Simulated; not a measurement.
Level of theory: DFT PBE, scalar-relativistic, plane waves, PAW. All cells share a 420 eV cutoff and Γ-centred k meshes spaced at most about 0.3 Å⁻¹ (about 0.25 or finer for metals, 2π included). No spin polarisation.

Temperature and zero-point effects are left out.

Two relaxed structures of SiB₃:

1.

```cif
data_structure
_symmetry_space_group_name_H-M 'R-3m:H'
_symmetry_Int_Tables_number 166
_cell_length_a 6.2667
_cell_length_b 6.2667
_cell_length_c 13.0543
_cell_angle_alpha 90.000
_cell_angle_beta 90.000
_cell_angle_gamma 120.000
_cell_volume 443.98
loop_
_atom_site_label
_atom_site_type_symbol
_atom_site_symmetry_multiplicity
_atom_site_Wyckoff_symbol
_atom_site_fract_x
_atom_site_fract_y
_atom_site_fract_z
_atom_site_occupancy
Si1 Si 6 c 0.33333 0.66667 0.07918 1
Si2 Si 6 c 0.33333 0.66667 0.86519 1
B1 B 18 h 0.14903 0.29806 0.90199 1
B2 B 18 h 0.15362 0.84638 0.03697 1
```

2.

```cif
data_structure
_symmetry_space_group_name_H-M 'Cc'
_symmetry_Int_Tables_number 9
_cell_length_a 3.2100
_cell_length_b 5.2997
_cell_length_c 8.7736
_cell_angle_alpha 90.000
_cell_angle_beta 91.039
_cell_angle_gamma 90.000
_cell_volume 149.24
loop_
_atom_site_label
_atom_site_type_symbol
_atom_site_symmetry_multiplicity
_atom_site_Wyckoff_symbol
_atom_site_fract_x
_atom_site_fract_y
_atom_site_fract_z
_atom_site_occupancy
Si1 Si 4 a 0.49809 0.82558 0.78714 1
B1 B 4 a 0.49985 0.17275 0.68495 1
B2 B 4 a 0.25723 0.10395 0.51140 1
B3 B 4 a 0.24473 0.24271 0.01647 1
```

Question: Which form is favoured at zero pressure, and by what margin per atom?

Answer: Cell 1 is lower, by 20 meV/atom. Cell 1 has space group R-3m (No. 166), 9.2 Å³/atom and no gap on its mesh; cell 2 has space group Cc (No. 9), 9.3 Å³/atom and no gap. Counting B atoms around Si (those within 1.25 times the shortest such distance or 1.15 times the sum of covalent radii; a slash parts the counts of unlike sites), cell 1 has Si 3/6 and cell 2 has Si 5. Cell 1 holds Si–Si pairs (shortest 2.28 Å) and B–B bonds in all directions (shortest 1.76 Å); cell 2 holds B–B nets (shortest 1.74 Å). Even the lower one lies +0.30 eV/atom against the reference forms of the elements (uncorrected), so neither is stable at this level. In cell 1, Si on its first site has 3 B at 2.03 Å and 1 Si at 2.28 Å; around Si on its second site lie 6 B at 2.06–2.08 Å; B on its first site has 4 B at 1.76–1.83 Å and 2 Si at 2.06–2.08 Å; 1 more site not described. In cell 2, Si has 5 B at 1.99–2.19 Å; B on its first site is surrounded by 2 B at 1.74–1.75 Å and 3 Si at 1.99–2.05 Å; around B on its second site lie 4 B at 1.74–1.84 Å and 1 Si at 2.16 Å; 1 more site not described. Origin: cell 1, invented; cell 2, invented, then shaken at random and relaxed again. The lowest form computed isn't among them: it has space group Imma (No. 74), 10.3 Å³/atom, is reached from a Materials Project cell and lies 0.34 eV/atom below the best shown.

The k mesh leaves some 4 meV/atom of noise in the energy of each metallic cell. Cells relaxed within their symmetry can be saddle points. Some types were kept out of the candidates beforehand, so the set may lack a known form.
